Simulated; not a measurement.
Runs of the program on AlAs. It takes space group F-43m (No. 216, cubic). Conventional cell: a = 5.661 Å, b = 5.661 Å, c = 5.661 Å, α = 90.00°, β = 90.00°, γ = 90.00°. As (site symmetry -43m) has 4 Al at 2.45 Å as nearest neighbours. Around Al (site symmetry -43m) lie 4 As at 2.45 Å.

```tsv
task	level	cell	k mesh	smearing	points for each segment of the path	mesh quality	gap on the mesh (eV)	pressure (GPa)	relaxed volume (Å³/atom)
single point	PBE	as given	8 × 8 × 8	gaussian 0.026 eV	-	not flagged	1.44	2.6	-
band structure	B3LYP	as given	4 × 4 × 4	fermi-dirac 0.05 eV	4	coarse	2.76	3.2	-
single point	PBE	as given	8 × 8 × 8	gaussian 0.027 eV	-	not flagged	1.44	2.6	-
relaxation of cell and atoms	PBE+D3(BJ)	relaxed	8 × 8 × 8	fermi-dirac 0.05 eV	-	not flagged	1.45	0.0	(a)
relaxation of cell and atoms	PBE+D4	relaxed	8 × 8 × 8	fermi-dirac 0.05 eV	-	not flagged	1.45	0.0	22.71
```

Alike in all rows: potentials or basis built-in PAW; no spin polarisation; cutoff (eV) 420.

**Question.** Estimate the missing entries.

**Answer.** (a) 22.72.

Caveats: some runs use coarse meshes; the plane-wave basis is chosen anew once the cell has moved, so the energies of steps on either side of that aren't comparable (some runs); the PAW data sets come from PBE, with cores solved anew for the run's functional, which leaves a small shift of forces and pressure (some runs); the thresholds are loose for stress (some runs).

A k mesh can miss the band edges, and the runs leave out spin-orbit coupling on As.

Wall time of the runs with 2 atoms in the input: PBE single point (2 runs), 4.6 to 5 s each; PBE+D3(BJ) cell relaxation, 14 s; PBE+D4 cell relaxation, 14 s; B3LYP band structure, 5.9 min. They ran on 2 threads of Intel Xeon at 2.5 GHz (Skylake/Cascade Lake). The times give a sense of scale, and aren't a controlled comparison. The hosts were shared, and the program was a development build.
